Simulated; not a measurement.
WO3:

```
CELL_PARAMETERS angstrom
7.29800 0.00000 0.00000
-3.64900 6.32025 0.00000
0.00000 0.00000 3.89900
ATOMIC_POSITIONS crystal
W 0.00000 0.50000 0.00000
W 0.50000 0.50000 0.00000
W 0.50000 0.00000 0.00000
O 0.42400 0.21200 0.00000
O 0.21200 0.78800 0.00000
O 0.78800 0.57600 0.00000
O 0.57600 0.78800 0.00000
O 0.78800 0.21200 0.00000
O 0.21200 0.42400 0.00000
O 0.00000 0.50000 0.50000
O 0.50000 0.50000 0.50000
O 0.50000 0.00000 0.50000
```

```yaml
Program: an electronic-structure code
Task: relaxation of cell and atoms
Functional: PBE
Potentials_or_basis: built-in PAW
Cutoff: "420 eV (not typed: the program's choice for these potentials)"
k_mesh: 4 × 4 × 7
Occupations: fermi-dirac, width 0.05 eV
Spin: no spin polarisation
```

At the start: volume 14.99 Å³/atom.

Q: How do energy, volume and symmetry change on relaxing?

A: It ends after 7 steps and the volume is 15.29 Å³/atom (+2.0 %); space group P6/mmm (No. 191, to 0.05 Å).

Step by step:
```tsv
step	energy change (eV)	largest force (eV/Å)	volume (Å³)
1	0.0000	0.0776	179.84
2	-0.2667	0.0795	183.77
3	-0.2716	0.0002	183.27
4	-0.2714	0.0004	183.33
5	-0.2903	0.0006	183.33
6	-0.2898	0.0009	183.51
7	-0.2905	0.0008	183.51
```

Final structure:
```
W O
1.0
     7.44191    0.00000    0.00000
    -3.72095    6.44488    0.00000
     0.00000    0.00000    3.82616
W O
3 9
Direct
  0.00000 0.50000 0.00000
  0.50000 0.50000 0.00000
  0.50000 0.00000 0.00000
  0.42903 0.21452 0.00000
  0.21452 0.78548 0.00000
  0.78548 0.57097 0.00000
  0.57097 0.78548 0.00000
  0.78548 0.21452 0.00000
  0.21452 0.42903 0.00000
  0.00000 0.50000 0.50000
  0.50000 0.50000 0.50000
  0.50000 0.00000 0.50000
```

Caveat: the plane-wave basis is chosen anew once the cell has moved, so the energies of steps on either side of that aren't comparable; the pressure holds a Pulay correction of +0.6 GPa for the finite cutoff.

Timing: a run of the PBE cell relaxation behind this (12 atoms in its input) took 22 s of wall time on 4 threads of Arm Neoverse V2, with a peak memory of 0.62 GiB. The command was `dft run input.yaml --threads 4 --pin off --max-ram 11264MiB --backend cpu --events-out ev --progress --plain --runs-dir out`. The host was shared, so the time is rough. The program was a development build.
